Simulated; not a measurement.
# BaCoO3: relaxing cell and atoms, part 2 of 2

Aim: in BaCoO3, a database structure at a slightly changed volume, relax cell and atoms, then read levels, charges and fields where it ends.

DFT, PBE, collinear spin, plane waves, PAW. Relaxing cell and atoms. Earlier steps stand in the parts before.

### 3 The log goes on

The COD entry's cell or inner coordinates are ideal or old and differ from later refinements, so a difference from it is no clean test against experiment.

Output, continued:

```text
SCF iter  10: F=-25559.481337 eV  HF=-25559.481337 eV  |F-HF|=3.49e-8  |Δ(HF+E_count)|=   3.03e-7  Δρ=5.87e-6 (↑3.02e-6 ↓5.87e-6)  dr2=7.18e-8  dr2_m=6.89e-9  M=1.987 μB ∫|m|=2.085 μB  β_m=0.74  ethr=1.11e-9  ⟨swp⟩=8.8  Hψ=22169  notcnv=0
SCF iter  11: F=-25559.481337 eV  HF=-25559.481337 eV  |F-HF|=2.68e-8  |Δ(HF+E_count)|=   5.53e-9  Δρ=3.69e-6 (↑2.24e-6 ↓3.69e-6)  dr2=3.93e-8  dr2_m=1.65e-9  M=1.987 μB ∫|m|=2.085 μB  ethr=7.98e-11  ⟨swp⟩=7.4  Hψ=20444  notcnv=0
SCF 3 converged in 11 iterations: F = -25559.481337 eV  dr2 = 3.93e-8
relax step   3: F+E_penalty+E_count = -25559.48133682 eV  Δ(F+E_penalty+E_count) = -4.205e-1 eV  max|allowed force component| = 1.537e-1 eV/Å  Δτ_max = 0.0197 Å  P = -1.503 GPa  Ω = 136.592 Å³  energy of the carried Pulay correction = -2.184e-2 eV  (11 SCF iters, dr2 threshold 1.00e-6 eV, accepted)
[... 14 lines left out ...]
relax step   4: F+E_penalty+E_count = -25559.51409049 eV  Δ(F+E_penalty+E_count) = -3.275e-2 eV  max|allowed force component| = 2.732e-2 eV/Å  Δτ_max = 0.0193 Å  P = -0.034 GPa  Ω = 133.578 Å³  energy of the carried Pulay correction = -1.137e-2 eV  (8 SCF iters, dr2 threshold 1.00e-6 eV, accepted)
[... 13 lines left out ...]
relax step   5: F+E_penalty+E_count = -25559.51559575 eV  Δ(F+E_penalty+E_count) = -1.505e-3 eV  max|allowed force component| = 6.658e-3 eV/Å  Δτ_max = 0.0025 Å  P = -0.049 GPa  Ω = 133.865 Å³  energy of the carried Pulay correction = -1.238e-2 eV  (7 SCF iters, dr2 threshold 1.00e-6 eV, accepted)
[... 12 lines left out ...]
relax step   6: F+E_penalty+E_count = -25559.51599664 eV  Δ(F+E_penalty+E_count) = -4.009e-4 eV  max|allowed force component| = 3.716e-4 eV/Å  Δτ_max = 0.0001 Å  P = -0.002 GPa  Ω = 133.801 Å³  energy of the carried Pulay correction = -1.215e-2 eV  (7 SCF iters, dr2 threshold 8.22e-8 eV, accepted)
[... 17 lines left out ...]
relax step   7: F+E_penalty+E_count = -25559.53309351 eV  Δ(F+E_penalty+E_count) = -1.710e-2 eV  max|allowed force component| = 5.623e-4 eV/Å  Δτ_max = 0.0000 Å  P = +0.266 GPa  Ω = 133.801 Å³  stress off target by 3.61e-1 GPa  SCF on the basis re-selected at this cell (its energy is not comparable with the rows above)  (11 SCF iters)
[... 12 lines left out ...]
relax step   8: F+E_penalty+E_count = -25559.53204432 eV  Δ(F+E_penalty+E_count) = +1.049e-3 eV  max|allowed force component| = 4.567e-4 eV/Å  Δτ_max = 0.0017 Å  P = +0.023 GPa  Ω = 134.196 Å³  energy of the carried Pulay correction = -1.550e-3 eV  (6 SCF iters, dr2 threshold 3.26e-7 eV, accepted)
iter 1 solved again at ethr=6.21e-8 eV; its pass at ethr=3.10e-3 eV (dr2=5.59e-5 eV) is discarded
SCF iter   1: F=—  HF=-25559.533774 eV  |F-HF|=—  |Δ(HF+E_count)|=         —  Δρ=4.45e-5 (↑4.45e-5 ↓2.89e-5)  dr2=3.68e-7  dr2_m=1.02e-7  M=1.987 μB ∫|m|=2.076 μB  β_m=0.30  ethr=6.21e-8  ⟨swp⟩=4.0  Hψ=23406  notcnv=0
preconditioner: auto → Kerker (q_TF=auto, 2.553 Å⁻¹)  [metal: Δε(μ)=0.015 eV  Ē_g=12.543 eV  σ=0.079 eV  W_gap=0.05  n_scr=32 (ndim 8)  ℏωp=27.6 eV  f_vac=0.009  D(μ)=5.17/eV (n_scr^D=46)]
spin=Collinear: Kerker preconditioning applied to the charge; magnetization (m = ρ↑ − ρ↓) channel mixes plain (no charge-response kernel on spin).
SCF iter   2: F=—  HF=-25559.533800 eV  |F-HF|=—  |Δ(HF+E_count)|=   2.60e-5  Δρ=3.18e-5 (↑3.18e-5 ↓2.15e-5)  dr2=2.62e-7  dr2_m=5.04e-8  M=1.987 μB ∫|m|=2.076 μB  β_m=0.56  ethr=4.09e-10  ⟨swp⟩=2.6  Hψ=5613  notcnv=0
SCF iter   3: F=—  HF=-25559.533829 eV  |F-HF|=—  |Δ(HF+E_count)|=   2.91e-5  Δρ=1.42e-5 (↑1.42e-5 ↓9.75e-6)  dr2=1.01e-7  dr2_m=9.57e-9  M=1.987 μB ∫|m|=2.076 μB  β_m=0.63  ethr=2.91e-10  ⟨swp⟩=2.2  Hψ=4712  notcnv=0
SCF iter   4: F=—  HF=-25559.533836 eV  |F-HF|=—  |Δ(HF+E_count)|=   6.88e-6  Δρ=3.79e-6 (↑3.25e-6 ↓3.79e-6)  dr2=3.98e-8  dr2_m=7.57e-10  M=1.987 μB ∫|m|=2.076 μB  β_m=0.61  ethr=1.12e-10  ⟨swp⟩=2.3  Hψ=4940  notcnv=0
SCF iter   5: F=—  HF=-25559.533836 eV  |F-HF|=—  |Δ(HF+E_count)|=   1.73e-7  Δρ=8.80e-7 (↑7.66e-7 ↓8.80e-7)  dr2=4.23e-9  dr2_m=4.74e-11  M=1.987 μB ∫|m|=2.076 μB  β_m=0.62  ethr=4.42e-11  ⟨swp⟩=2.5  Hψ=5100  notcnv=0
SCF iter   6: F=—  HF=-25559.533837 eV  |F-HF|=—  |Δ(HF+E_count)|=   4.14e-8  Δρ=4.67e-7 (↑4.67e-7 ↓4.38e-7)  dr2=1.57e-9  dr2_m=5.50e-12  M=1.987 μB ∫|m|=2.076 μB  β_m=0.81  ethr=4.70e-12  ⟨swp⟩=2.0  Hψ=5024  notcnv=0
SCF iter   7: F=—  HF=-25559.533837 eV  |F-HF|=—  |Δ(HF+E_count)|=   1.23e-9  Δρ=5.89e-7 (↑5.02e-7 ↓5.89e-7)  dr2=1.64e-9  dr2_m=9.28e-12  M=1.987 μB ∫|m|=2.076 μB  β_m=0.66  ethr=1.75e-12  ⟨swp⟩=2.0  Hψ=5111  notcnv=0
SCF iter   8: F=-25559.533837 eV  HF=-25559.533837 eV  |F-HF|=2.33e-10  |Δ(HF+E_count)|=  3.60e-10  Δρ=1.25e-7 (↑1.25e-7 ↓1.10e-7)  dr2=5.01e-11  dr2_m=8.99e-13  M=1.987 μB ∫|m|=2.076 μB  ethr=1.00e-12  ⟨swp⟩=6.7  Hψ=17480  notcnv=0
SCF 9 converged in 8 iterations: F = -25559.533837 eV  dr2 = 5.01e-11
relax step   9: F+E_penalty+E_count = -25559.53383651 eV  Δ(F+E_penalty+E_count) = -1.792e-3 eV  max|allowed force component| = 5.213e-4 eV/Å  Δτ_max = 0.0000 Å  P = +0.028 GPa  Ω = 134.196 Å³  stress off target by 3.74e-2 GPa  SCF on the basis re-selected at this cell (its energy is not comparable with the rows above)  (8 SCF iters)
basis re-selected at this cell: Δ(F+E_penalty+E_count) = -1.792e-3 eV, ΔP = +0.004 GPa vs the last step (what re-selecting the basis moved, of the pressure what is left beyond the Pulay correction that the steps carried, after the strain that the cell walked since its last selection, with what the two solves' SCF thresholds leave and, on support functions, any second-order correction that the steps lacked; it is no measure of the basis error at this ecutwfc). This SCF's stress stands 3.74e-2 GPa from its target on what of the cell is left free (relax.cell.stress_tol is 5.00e-2 GPa) and its largest allowed force component is 5.21e-4 eV/Å (relax.f_tol is 3.00e-2 eV/Å): within both
SCF converged after 8 iterations
Magnetization: 1.9870 μB (45.9935 up, 44.0065 down)
Absolute magnetization: 2.0813 μB (∫|ρ↑−ρ↓|, with the PAW one-centre terms)
Spin contamination: 0.0138 ħ² per cell (⟨S²⟩ above its minimum at these occupations)
Per-site moments (μB) at R_I (Å): [(0.05497022264472698, 0.7784558025271758), (0.05498210855467749, 0.7784574601369014), (0.0549821085546774, 0.7784574601369018), (0.054970222644726875, 0.7784558025271758), (0.05498065264103427, 0.7784588784747586), (0.054980652641034224, 0.7784588784747583), (0.005853413563747513, 1.1768295591745601), (0.005853413563747762, 1.17682955917456), (0.7540436396661468, 0.7784558025271758), (0.7540436396661468, 0.7784558025271758)]
Free energy (F): -25559.533837 eV
Harris-Foulkes:  -25559.533837 eV  (|F-HF|=2.33e-10)
Internal energy: -25559.431502 eV  (E = F + TS)
E sigma→0 (E₀):  -25559.482669 eV
Entropy (-TS):   -0.102335 eV (-10.233 meV/atom)
Fermi energy:    10.077425 eV
--- Per-component energies (eV) ---
  E_band       = -780.270921
  E_kinetic    = 2286.813689
  E_local      = -13005.260972  (includes V_loc(G=0)·N_el)
  E_nonlocal   = 1296.170097
  E_hartree    = 5561.284912
  E_xc         = -1099.287706
  E_vxc        = -1249.739854  (∫ρ·V_xc dr)
  E_paw        = -14412.237265  (= ΣΔE_a)
  E_vpaw       = -1230.837855  (= ΣTr[D̂ρ^β])
  E_aug_tail   = 0.013999  (compensation charges beyond the density's cutoff)
  E_ewald      = -6186.928255
  E_smearing   = -0.102335  (= −TS)
  E_closure    = -0.000000  (closes the sum)
  Σ components = -25559.533837   (vs F -25559.533837, Δ=0.00e0)
--- Forces (eV/Å), atoms counted from 1 ---
  atom   1  O      0.00006260     0.00004515    -0.00000000
  atom   2  O     -0.00043886     0.00005582     0.00000000
  atom   3  O     -0.00043886    -0.00005582    -0.00000000
  atom   4  O      0.00006260    -0.00004515     0.00000000
  atom   5  O      0.00050624    -0.00002244    -0.00000000
  atom   6  O      0.00050624     0.00002244     0.00000000
  atom   7  Ba    -0.00000079     0.00052131    -0.00000000
  atom   8  Ba    -0.00000079    -0.00052131     0.00000000
  atom   9  Co    -0.00012927     0.00000000    -0.00000000
  atom  10  Co    -0.00012927     0.00000000    -0.00000000
  max |Σ_I F_I| component: 1.61e-7 eV/Å
--- Stress (GPa, compression-positive) ---
        0.037389      -0.000000       0.000000
       -0.000000       0.037281      -0.000000
        0.000000      -0.000000       0.008137
  P = ⅓ Tr σ = 0.0276 GPa (0.276 kbar)
--- Band table (eV; the first three rows and the last of 54) ---
  k-point 0 ↑: bands = ["-86.4545", "-86.4234", "-50.0239", "-49.7535", "-49.5809", "-49.5809", "-49.5488", "-49.5488", "-16.0344", "-15.8535", "-8.7420", "-7.5480", "-7.3657", "-7.3656", "-7.2860", "-7.2860", "-1.6228", "-1.6227", "-1.5368", "-1.0109", "-1.0108", "-0.9361", "3.3831", "4.6235", "4.9679", "4.9679", "5.2710", "5.2711", "5.3553", "6.3044", "6.3045", "6.4376", "6.4377", "7.0452", "7.0452", "7.5315", "8.0856", "8.0856", "8.1549", "8.6491", "8.7540", "8.7541", "9.0536", "9.2861", "9.7927", "9.7928", "11.2815", "11.2816", "12.1745", "12.1745", "15.4789", "15.4796", "15.6380", "15.7045", "15.8952", "15.8953", "16.8322", "16.8323"]
  k-point 1 ↑: bands = ["-86.4516", "-86.4264", "-49.9984", "-49.7796", "-49.5779", "-49.5778", "-49.5519", "-49.5518", "-16.0131", "-15.8666", "-8.6570", "-7.7045", "-7.3510", "-7.3509", "-7.2861", "-7.2860", "-1.5930", "-1.5929", "-1.4491", "-1.1028", "-1.1028", "-1.0183", "3.6664", "4.6820", "5.0342", "5.0342", "5.3005", "5.3006", "5.3741", "5.8175", "5.8175", "6.5747", "6.5747", "7.2120", "7.2121", "7.2583", "8.2340", "8.4456", "8.4456", "8.5558", "8.7875", "8.7875", "8.9602", "9.2388", "9.7190", "9.7191", "11.4464", "11.4464", "11.9909", "11.9910", "14.9929", "14.9934", "15.8130", "15.8132", "15.9191", "16.2668", "17.2459", "17.4195"]
  k-point 2 ↑: bands = ["-86.4438", "-86.4342", "-49.9311", "-49.8476", "-49.5698", "-49.5698", "-49.5599", "-49.5599", "-15.9614", "-15.9053", "-8.4135", "-8.0576", "-7.3191", "-7.3191", "-7.2941", "-7.2940", "-1.4896", "-1.4896", "-1.3053", "-1.3053", "-1.2996", "-1.1669", "4.3252", "4.9051", "5.2273", "5.2273", "5.3336", "5.3336", "5.3550", "5.6279", "5.6279", "5.9233", "5.9233", "6.2791", "8.0724", "8.0724", "8.4470", "8.5525", "8.5525", "8.7239", "8.7965", "9.0995", "9.1164", "9.1164", "9.4964", "9.4964", "11.5713", "11.5713", "11.6664", "11.6664", "14.9024", "14.9027", "15.4495", "15.4497", "16.5295", "17.1092", "17.7839", "17.9514"]
  k-point 26 ↓: bands = ["-85.4932", "-85.4834", "-48.9977", "-48.9118", "-48.6491", "-48.6491", "-48.6386", "-48.6386", "-15.9345", "-15.9048", "-8.3576", "-7.9465", "-7.3548", "-7.3540", "-7.2157", "-7.1979", "-1.2939", "-1.2707", "-1.2209", "-1.1420", "-1.0109", "-0.9255", "4.7123", "5.1659", "5.2939", "5.3768", "5.4339", "5.4839", "5.6031", "5.6711", "5.7132", "5.8867", "6.0986", "6.6732", "7.9303", "8.1631", "8.3125", "8.4380", "8.5715", "8.7043", "9.5317", "9.6460", "9.7170", "9.8926", "10.0609", "10.0820", "11.7529", "11.9232", "11.9355", "11.9907", "15.6687", "15.8310", "16.1029", "16.1455", "17.2144", "17.3755", "17.5231", "17.6974"]
--- Relaxed structure (7 steps of the walk, 7 accepted, 2 SCFs on fresh bases) ---
  F+E_penalty+E_count = -25559.53383651 eV   max|allowed force component| = 5.213e-4 eV/Å   (the final SCF, on the basis selected at the relaxed cell)
  cell:  # Å, volume = 134.1964 Å³
    - [5.694089493319676, -1.1651154871886697e-17, 5.519400890746532e-33]
    - [-2.847044746659838, 4.931341406555914, 2.3879266081868163e-33]
    - [4.759125639463969e-33, 5.125212227115044e-33, 4.779158454270908]
  atoms:
    - { symbol: O, position: [0.8518775633267268, 0.7037767908983882, 0.25] }
    - { symbol: O, position: [0.14811240811132714, 0.851892263679092, 0.75] }
    - { symbol: O, position: [0.29622014443223527, 0.148107736320908, 0.25] }
    - { symbol: O, position: [0.14810077242833847, 0.2962232091016118, 0.75] }
    - { symbol: O, position: [0.8518669994067816, 0.1481066645920214, 0.25] }
    - { symbol: O, position: [0.7037603348147603, 0.8518933354079787, 0.75] }
    - { symbol: Ba, position: [0.3333143944505023, 0.6666483914400092, 0.25] }
    - { symbol: Ba, position: [0.666666003010493, 0.3333516085599907, 0.75] }
    - { symbol: Co, position: [-9.309990582288148e-6, -1.4978856947321492e-19, 7.193282292129663e-35] }
    - { symbol: Co, position: [-9.309990582288148e-6, -1.4978856947321492e-19, 0.5] }
--- Löwdin populations: 10 sites ---
  site symbol       q [e]    m [muB]
     0      O      6.8523     0.0775
     1      O      6.8523     0.0775
     2      O      6.8523     0.0775
     3      O      6.8523     0.0775
     4      O      6.8523     0.0775
     5      O      6.8523     0.0775
     6     Ba      8.2494     0.0032
     7     Ba      8.2494     0.0032
     8     Co     15.8299     0.7566
     9     Co     15.8299     0.7566
  spilling = 0.008083 (of n_electrons = 90.000000)
--- Bader charges: 10 sites ---
  site symbol  charge [e]  shift [e]    m [muB]
     0      O     -1.0200     0.0021     0.0638
     1      O     -1.0199     0.0021     0.0638
     2      O     -1.0199     0.0021     0.0638
     3      O     -1.0200     0.0021     0.0638
     4      O     -1.0199     0.0021     0.0638
     5      O     -1.0200     0.0021     0.0638
     6     Ba      1.6104     0.0000     0.0085
     7     Ba      1.6104     0.0000     0.0085
     8     Co      1.4494     0.0063     0.7937
     9     Co      1.4494     0.0063     0.7937
  estimated error of the sums over rays = 2.8e-4 e
```

It took 6.2 min on 2 threads of Arm Neoverse V1, shared host; peak memory 0.61 GiB.

Relaxation path:

```csv
step,energy from step 1 (eV/cell),largest force component (eV/Å),pressure (GPa),volume (Å³)
1,0.0000,2.8551,-7.35,130.38
2,-1.1370,0.9438,-10.48,145.41
3,-1.5576,0.1537,-1.50,136.59
4,-1.5903,0.0273,-0.03,133.58
5,-1.5918,0.0067,-0.05,133.86
6,-1.5922,0.0004,0.00,133.80
7,-1.6093,0.0006,0.27,133.80
8,-1.6083,0.0005,0.02,134.20
9,-1.6101,0.0005,0.03,134.20
```

Step 1 is the start. Steps 7, 9 repeat the geometry before on a plane-wave basis chosen anew for that cell, so the energy can jump there without any move; the table keeps such jumps.

| input's cell | before | after | change |
| --- | --- | --- | --- |
| a (Å) | 5.589 | 5.694 | +1.9 % |
| b (Å) | 5.589 | 5.694 | +1.9 % |
| c (Å) | 4.819 | 4.779 | -0.8 % |
| volume (Å³/atom) | 13.04 | 13.42 | +2.9 % |

The largest move, 0.18 Å, apart from the change of the cell, is shared by several atoms, O2 among them.

### 4 Density of states

Counts of states in windows (eV from the Fermi level; tetrahedra), total and projected:

```csv
from,to,total,up,down,Co d,O p
-4.5,-4.0,6.04,2.18,3.85,1.74,3.96
-4.0,-3.5,3.22,1.71,1.51,0.64,2.40
-3.5,-3.0,2.22,0.86,1.35,0.35,1.73
-3.0,-2.5,1.84,1.01,0.84,0.36,1.38
-2.5,-2.0,2.77,1.66,1.12,0.42,2.21
-2.0,-1.5,5.45,3.25,2.18,1.27,3.94
-1.5,-1.0,5.38,2.73,2.66,1.29,3.94
-1.0,-0.5,4.37,2.53,1.83,2.57,1.70
-0.5,0.0,1.92,0.70,1.22,1.08,0.79
0.0,0.5,2.45,0.00,2.45,1.61,0.78
0.5,1.0,0.00,0.00,0.00,0.00,0.00
1.0,1.5,1.87,1.87,0.00,0.85,0.90
1.5,2.0,5.02,2.03,2.99,2.43,2.26
2.0,2.5,1.12,0.11,1.01,0.54,0.50
2.5,3.0,0.00,0.00,0.00,0.00,0.00
3.0,3.5,0.00,0.00,0.00,0.00,0.00
```

### 5 Charges and moments

Gathered by element (positive charge: electrons given up): Löwdin charges also hold the electrons that the projection spills.

```csv
element,atoms,Bader charge (e),Bader volume (Å³),Löwdin charge (e),"Bader moment, size (μB)"
O,6,-1.02,12.4,-0.85,0.06
Ba,2,+1.61,22.8,+1.75,0.01
Co,2,+1.45,6.9,+1.17,0.79
```

The Löwdin projection spills 0.8 % of the electrons and depends on the orbitals chosen; where it disagrees with Bader's partition, neither is an observable.

The main site moments: Co9 up, Co10 up.

### 6 Real-space fields

Maps in the plane spanned by a and b at height 0.250 along c (axes of the input's cell), one cell: a runs left to right (17 points from zero), b bottom to top (17 points), 120° apart. Near the nuclei they are pseudo-fields.

Valence density. Ten steps from '0' (0.03 e/Å³) to '9' (7.27 e/Å³), finer at the low end (step k begins (100^(k/10) - 1)/99 of the way up):
```
33333222222233333
43211234432112344
53113566653113577
53135666653135898
42256535652248998
32366336632358985
12466566421357753
12466664211234321
12355532100111100
12233221100000001
32111233210000123
43113455310001355
53235887410014788
53358997310137998
43479985200258997
33478853101358874
33455431111345543
```

ELF. Ten even steps from '0' (0.00) to '9' (0.88):
```
11134102320143111
41000279972000145
73004999994003788
84049955994048858
81299101992189449
50795005970599799
12995159921799997
03999999301688861
02799972000244200
10244201100000001
51000157620000267
84004899840004899
83038999840048999
71178479820289748
41485499600699458
11588997101799885
11478851001588741
```

Atoms within 0.2 Å of the plane, in fractions of a and b: O at (0.85, 0.70), O at (0.30, 0.15), O at (0.85, 0.15), Ba at (0.33, 0.67).

Along short contacts, where the density is least:

```csv
contact,length (Å),minimum at (fraction),density (e/Å³),ELF
Ba7–O1,2.853,0.55,0.164,0.09
```

### 7 Summary of results

This closing draws on all 2 parts.

| quantity | value |
| --- | --- |
| moves | 6 |
| energy gained | 159.1 meV/atom |
| largest move | 0.18 Å (O) |
| space group (0.01 Å), before / after | P6_3/mmc / P6_3/mmc |
| cell | a = 5.694 Å, b = 5.694 Å, c = 4.779 Å, α = 90.00°, β = 90.00°, γ = 120.00° |
| volume | 13.42 Å³/atom (+2.9 %) |
| pressure at the end | 0.03 GPa |
| formation energy (elements from separate runs) | -1.83 eV/atom |
| character | half-metal |
| density of states, mean within 0.25 eV of the Fermi level | 4.3 per eV per cell |
| gap of spin up | 1.49 eV |
| Bader charges | O -1.02, Ba +1.61, Co +1.45 e |
| net moment | 1.99 μB per cell |
| largest moment | 0.79 μB on Co (Bader basin) |

In words: The volume grew by 2.9 %, and the largest move of an atom is 0.18 Å apart from the change of the cell; the energy fell by 159.1 meV per atom. The run held to 4 symmetry operations, so a lower structure without them is not ruled out. It is a half-metal: only one spin has states at the Fermi level; within 0.25 eV of the Fermi level the density of states averages 4.3 per eV per cell, mostly Co d (65 %) and O p (32 %). Spin sits mostly on Co (0.79 μB); the arrangement is parallel, with 1.99 μB net per cell. By Bader's partition Ba gives up most (+1.61 e) and O takes most (-1.02 e).

Limits of this run: a 3d oxide or halide that comes out metallic without a U or exact exchange, which may be an insulator in nature; one start, so the state may not be the lowest.
